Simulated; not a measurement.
**Structure relaxation of CaPd2**

Method: DFT PBE, scalar-relativistic, plane waves, PAW.

The start is a database structure of CaPd2, space group Fd-3m (No. 227).

The final relaxation ran on this input, with the default PAW datasets:

```yaml
crystal:
  lattice:
    - [0.0, 3.839639535, 3.839639535]
    - [3.839639535, 0.0, 3.839639535]
    - [3.839639535, 3.839639535, 0.0]
  atoms:
    - { symbol: Ca, position: [0.75, 0.75, 0.75] }
    - { symbol: Ca, position: [0.5, 0.5, 0.5] }
    - { symbol: Pd, position: [0.125, 0.625, 0.125] }
    - { symbol: Pd, position: [0.125, 0.125, 0.625] }
    - { symbol: Pd, position: [0.625, 0.125, 0.125] }
    - { symbol: Pd, position: [0.125, 0.125, 0.125] }
basis:
  ecutwfc: 420
kpoints:
  mp_grid: { grid: [8, 8, 8] }
hamiltonian:
  xc: pbe
scf:
  occupations: { method: gaussian, width: 0.1 }
output:
  forces: true
  stress: true
  eigenvalues: true
relax:
  adjacent_minimum: "off"
  f_tol: 0.01
  max_steps: 80
  cell: { stress_tol: 0.05 }
```

Launched as:

```bash
dft run input.yaml --threads 1 --pin off --max-ram 2560MiB --backend cpu --events-out ev --progress --plain --runs-dir out
```

It took 50 s on 1 thread of Arm Neoverse V1, with other jobs on the host, peak memory 0.45 GiB.

End of the output:

```
SCF converged after 6 iterations
Free energy (F): -31529.322988 eV
Harris-Foulkes:  -31529.322988 eV  (|F-HF|=1.46e-11)
Internal energy: -31529.306526 eV  (E = F + TS)
E sigma→0 (E₀):  -31529.314757 eV
Entropy (-TS):   -0.016462 eV (-2.744 meV/atom)
Fermi energy:    13.969307 eV
--- Per-component energies (eV) ---
  E_band       = -1124.710030
  E_kinetic    = 2617.360469
  E_local      = -11106.507042  (includes V_loc(G=0)·N_el)
  E_nonlocal   = 993.241177
  E_hartree    = 4506.494449
  E_xc         = -951.834727
  E_vxc        = -1192.186430  (∫ρ·V_xc dr)
  E_paw        = -16718.456614  (= ΣΔE_a)
  E_vpaw       = -1449.607872  (= ΣTr[D̂ρ^β])
  E_aug_tail   = 0.000856  (compensation charges beyond the density's cutoff)
  E_ewald      = -10869.605093
  E_smearing   = -0.016462  (= −TS)
  E_closure    = 0.000000  (closes the sum)
  Σ components = -31529.322988   (vs F -31529.322988, Δ=0.00e0)
--- Forces (eV/Å), atoms counted from 1 ---
  atom   1  Ca     0.00000000     0.00000000     0.00000000
  atom   2  Ca     0.00000000     0.00000000     0.00000000
  atom   3  Pd     0.00000000     0.00000000     0.00000000
  atom   4  Pd     0.00000000     0.00000000     0.00000000
  atom   5  Pd     0.00000000     0.00000000     0.00000000
  atom   6  Pd     0.00000000     0.00000000     0.00000000
  max |Σ_I F_I| component: 1.39e-17 eV/Å
--- Stress (GPa, compression-positive) ---
       -0.009326       0.000000       0.000000
        0.000000      -0.009326       0.000000
        0.000000       0.000000      -0.009326
  P = ⅓ Tr σ = -0.0093 GPa (-0.093 kbar)
--- Relaxed structure (4 steps of the walk, 4 accepted, 1 SCFs on fresh bases) ---
  F+E_penalty+E_count = -31529.32298778 eV   max|allowed force component| = 6.746e-18 eV/Å   (the final SCF, on the basis selected at the relaxed cell)
  cell:  # Å, volume = 115.9399 Å³
    - [0.000000, 3.870208, 3.870208]
    - [3.870208, 0.000000, 3.870208]
    - [3.870208, 3.870208, 0.000000]
  atoms:
    - { symbol: Ca, position: [0.750000, 0.750000, 0.750000] }
    - { symbol: Ca, position: [0.5, 0.5, 0.5] }
    - { symbol: Pd, position: [0.125, 0.625000, 0.125000] }
    - { symbol: Pd, position: [0.125, 0.125, 0.625000] }
    - { symbol: Pd, position: [0.625000, 0.125, 0.125000] }
    - { symbol: Pd, position: [0.125, 0.125, 0.125] }
```

Total energies depend on the potentials used, so only differences within one code and one set of settings carry meaning.

The result has space group Fd-3m (No. 227). Around Ca lie 12 Pd at 3.21 Å and 4 Ca at 3.35 Å; Pd is coordinated by 6 Pd at 2.74 Å and 6 Ca at 3.21 Å.

Against the elements it lies at -0.70 eV/atom. The zero of energy is the elements' standard structures at the same level; no fitted shifts are applied.

The k mesh leaves about 4 meV/atom of noise in metals.

Symmetry constrained the relaxation, so the result can be a saddle point.